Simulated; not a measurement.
Theory: DFT PBE, scalar-relativistic, plane waves, PAW. Settings: cutoff 420 eV, Γ-centred meshes spaced at most about 0.3 Å⁻¹, and about 0.25 Å⁻¹ or finer for metals (2π included), Gaussian smearing. No spin polarisation.

Temperature and zero-point effects are left out.

Task: Order these relaxed structures of Nb4N3 by energy, lowest first, with the energy over the lowest of them.
A.

```
Nb N
1.0
    -2.20120    2.20120    4.32876
     2.20120   -2.20120    4.32876
     2.20120    2.20120   -4.32876
Nb N
4 3
Direct
  0.00000 0.50000 0.50000
  0.74593 0.74593 0.00000
  0.25407 0.25407 0.00000
  0.50000 0.00000 0.50000
  0.25000 0.75000 0.50000
  0.75000 0.25000 0.50000
  0.00000 0.00000 0.00000
```

B.

```
Nb N
1.0
     3.17706    0.00000    0.00000
    -1.58853    2.75141    0.00000
     0.00000    0.00000   10.94079
Nb N
4 3
Direct
  0.00000 0.00000 0.50000
  0.00000 0.00000 0.75588
  0.00000 0.00000 0.24412
  0.66667 0.33333 0.00000
  0.66667 0.33333 0.37182
  0.66667 0.33333 0.62818
  0.33333 0.66667 0.00000
```

Result: A (0 meV/atom), B (703 meV/atom). Forms: A I4/mmm; B P-6m2. Counting N atoms around Nb (those within 1.25 times the shortest such distance or 1.15 times the sum of covalent radii, 1.27 where that leaves under three; a slash parts the counts of unlike sites): A has Nb 4/5; B has Nb 3/6. Origin: A, reached from a Materials Project cell; B, invented. Shaken at random and relaxed again, A came back.

Cells without such a test can be saddle points. Some types were kept out of the candidates beforehand, so the set may lack a known form.
